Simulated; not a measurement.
The system is Tl2S.

```
Tl S
1.0
     4.05000    0.00000    0.00000
    -2.02500    3.50740    0.00000
     0.00000    0.00000    6.06333
Tl S
2 1
Direct
  0.66667 0.33333 0.27420
  0.33333 0.66667 0.72580
  0.00000 0.00000 0.00000
```

The cell comes from a database or a generator and needn't be the stable form of this composition.

```yaml
Program: an electronic-structure code
Task: relaxation of cell and atoms
Functional: BLYP
Potentials_or_basis: built-in PAW
Cutoff: "420 eV (not typed: the program's choice for these potentials)"
k_mesh: 8 × 8 × 5
Occupations: fermi-dirac, width 0.05 eV
Spin: no spin polarisation
```

At the start: volume 28.71 Å³/atom.

Task: Where does the relaxation end?

Result: It ends after 15 steps and the volume is 42.26 Å³/atom (+47.2 %); space group P-3m1 (No. 164, to 0.05 Å).

The path:
```csv
step,energy change (eV),largest force (eV/Å),volume (Å³)
1,0.0000,0.3108,86.13
2,-0.3115,0.1074,98.35
3,-0.3872,0.1675,108.71
4,-0.3977,0.0010,111.48
5,-0.4001,0.0110,112.34
6,-0.4050,0.0127,115.50
7,-0.4050,0.0016,115.40
8,-0.4121,0.0029,115.40
9,-0.4138,0.0032,118.05
10,-0.4153,0.0070,121.32
11,-0.4156,0.0000,121.98
12,-0.4160,0.0071,125.46
13,-0.4159,0.0040,126.71
14,-0.4160,0.0042,126.79
15,-0.4174,0.0044,126.79
```

Final structure:
```xyz
3
Lattice="4.4062 0.0000 0.0000 -2.2031 3.8158 0.0000 0.0000 0.0000 7.5411" Properties=species:S:1:pos:R:3 pbc="T T T"
Tl    2.2031    1.2719    1.6672
Tl    0.0000    2.5439    5.8740
S     0.0000    0.0000    0.0000
```

Caveat: the volume moved by over 15 %; the plane-wave basis is chosen anew once the cell has moved, so the energies of steps on either side of that aren't comparable; this functional lacks dispersion, which binds the layers, so the pressure and a relaxed spacing across them are unreliable, and here the layers came unbound; the PAW data sets come from PBE, with cores solved anew for the run's functional, which leaves a small shift of forces and pressure.

Timing: the BLYP cell relaxation behind this (3 atoms in its input) took 31 s of wall time on 2 threads of Arm Neoverse V2, with a peak memory of 0.42 GiB. Launch command: `dft run input.yaml --threads 2 --pin off --max-ram 5632MiB --backend cpu --events-out ev --progress --plain --runs-dir out`. The host was shared with other jobs. The program was a development build.
